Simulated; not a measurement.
Runs of the program on TaP. The structure is tetragonal, space group I4_1md (No. 109). Conventional cell: a = 3.325 Å, b = 3.325 Å, c = 11.401 Å, α = 90.00°, β = 90.00°, γ = 90.00°. Ta (site symmetry 2mm) is surrounded by 6 P at 2.53 to 2.54 Å. Around P (site symmetry 2mm) lie 6 Ta at 2.53 to 2.54 Å. The cell is a database's computed one.

```tsv
task	level	spin	cell	k mesh	smearing	points for each segment of the path	gap on the mesh (eV)	pressure (GPa)	largest force (eV/Å)
relaxation of cell and atoms	LDA	off	relaxed	11 × 11 × 11	fermi-dirac 0.05 eV	-	-	0.0	-
band structure	LDA	off	as given	11 × 11 × 11	fermi-dirac 0.05 eV	14	none	(a)	0.01
single point	PBE	off	as given	11 × 11 × 11	gaussian 0.011 eV	-	none	1.7	0.01
band structure	PBE	SOC, no magnetisation	as given	8 × 8 × 8	fermi-dirac 0.05 eV	14	none	1.6	0.02
band structure	PBE	off	as given	11 × 11 × 11	fermi-dirac 0.05 eV	14	none	1.7	0.01
```

Alike in all rows: potentials or basis built-in PAW; cutoff (eV) 420.

Question: Fill in the values left out.

Answer: (a) -7.9.

Caveats: the PAW data sets come from PBE, with cores solved anew for the run's functional, which leaves a small shift of forces and pressure (some runs); spin-orbit coupling is left out, which moves the levels of the heavy elements (some runs); the plane-wave basis is chosen anew once the cell has moved, so the energies of steps on either side of that aren't comparable (some runs).

A k mesh can miss the band edges, and rows without SOC leave out spin-orbit coupling on Ta.

A gap of «none» marks a metal or a gap under the smearing width.

Wall times with 4 atoms in the input: PBE single point, 7.9 s on 2 threads; PBE band structure, 21 s on 2 threads; LDA band structure, 30 s on one thread; LDA cell relaxation, 46 s on 2 threads; PBE band structure with spin-orbit coupling, 2.4 min on one thread. They ran on Arm Neoverse V1 or Intel Xeon at 2.3 GHz. The times give a sense of scale, and aren't a controlled comparison. The hosts were shared with other jobs. The program was a development build.
